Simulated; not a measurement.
**KCl: from pressures at one cell to lattice constants**

```
K Cl
1.0
     0.00000    3.15610    3.15610
     3.15610    0.00000    3.15610
     3.15610    3.15610    0.00000
K Cl
1 1
Cartesian
  0.0000 0.0000 0.0000
  3.1561 3.1561 3.1561
```

The structure is an experimental refinement, used without relaxation.

All-electron LAPW, scalar-relativistic.

Numerical set-up: a Γ-centred 7×7×7 k mesh, Fermi–Dirac smearing of 0.03 eV, basis error target 0.5 meV/atom, no spin polarisation.

With PBE, a Birch–Murnaghan fit over five volumes gives V0 = 32.49 Å³/atom, B0 = 16.2 GPa and B0′ = 4.81. At the listed cell (31.44 Å³/atom) the functionals give these pressures:

```tsv
functional	P (GPa)
PBE	0.58
LDA	-2.08
PBEsol	-0.56
r²SCAN	-0.18
```

(1) Taking the stiffness at this cell, B = B0 + B0′P = 19.0 GPa, to hold for all functionals, estimate each one's zero-pressure volume for this shape.

(2) A second PBEsol run at V/V(cell) = 1.04 gives -1.11 GPa. Use both PBEsol points to improve its estimate.

(3) A second r²SCAN run at V/V(cell) = 1.04 gives -0.83 GPa. Use both r²SCAN points to improve its estimate.

Answers

(1) Murnaghan's form from the cell, V0 = V (1 − B0′P/B)^(−1/B0′), gives PBEsol 30.59, r²SCAN 31.14 Å³/atom, against 32.49 for PBE; in length, PBEsol -2.0 %, r²SCAN -1.4 % from PBE. Each functional's own stiffness differs, by 20 to 30 % at times, and the shifts of volume are uncertain by as much. LDA lies too far from zero pressure for this estimate.

(2) The mean modulus over that step is −ΔP/Δln V = 14 GPa. A Murnaghan curve with the same B0′ through both points has B0 = 18 GPa and V0 = 30.41 Å³/atom, which replaces the first estimate of 30.59.

(3) The mean modulus over that step is −ΔP/Δln V = 17 GPa. A Murnaghan curve with the same B0′ through both points has B0 = 19 GPa and V0 = 31.13 Å³/atom, which confirms the first estimate of 31.14.

Time and hardware: 10 timed runs behind this (inputs of 2 atoms) took 3.4 to 11 s of wall time each (median 4.8 s), on one thread of Intel Xeon Platinum 8488C (Sapphire Rapids), where recorded. Launch command: `dft run input.yaml --threads 1 --pin off --max-ram 2048MiB --backend cpu --events-out ev --progress --plain --runs-dir out`. Some hosts were shared, and the program was a development build.
